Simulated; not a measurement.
Take a crystal in which Au has been replaced by Cu on all its sites, with the cell rescaled by a rough guess (in some cases also distorted within its space group) and nothing relaxed:

```cif
data_structure
_symmetry_space_group_name_H-M 'P 1'
_symmetry_Int_Tables_number 1
_cell_length_a 3.0017
_cell_length_b 3.0017
_cell_length_c 12.5188
_cell_angle_alpha 90.000
_cell_angle_beta 90.000
_cell_angle_gamma 90.000
_cell_volume 112.80
loop_
_atom_site_label
_atom_site_type_symbol
_atom_site_fract_x
_atom_site_fract_y
_atom_site_fract_z
_atom_site_occupancy
Te1 Te 0.00000 0.00000 0.20249 1
Te2 Te 0.00000 0.00000 0.50000 1
Te3 Te 0.00000 0.00000 0.79751 1
Cu1 Cu 0.00000 0.00000 0.00000 1
```

These are results of DFT PBEsol, scalar-relativistic, plane waves, PAW, not measurements.

Plane waves to 420 eV, a k mesh through Γ of 14×14×4 on the computed 4-atom cell and Gaussian smearing (0.10 eV); no spin polarisation.

Q: Will this cell want to expand or contract, and how hard?

A: The pressure is 1.1 GPa (positive in compression), so the cell would expand.

Q: Is it a metal on this mesh?

A: Yes, a band crosses the Fermi level.

Q: What is its energy against the elements in their standard states?

A: +0.185 eV/atom at this unrelaxed geometry, with the elements in the same functional.

Spin-orbit coupling is left out, which matters for the bands of heavy elements.

Cost: 3 timed runs behind this needed 1.9 to 51 s of wall time each, on 1 to 4 threads (processor not recorded). For example: PBEsol single point, 51 s on one thread. The program was a development build.
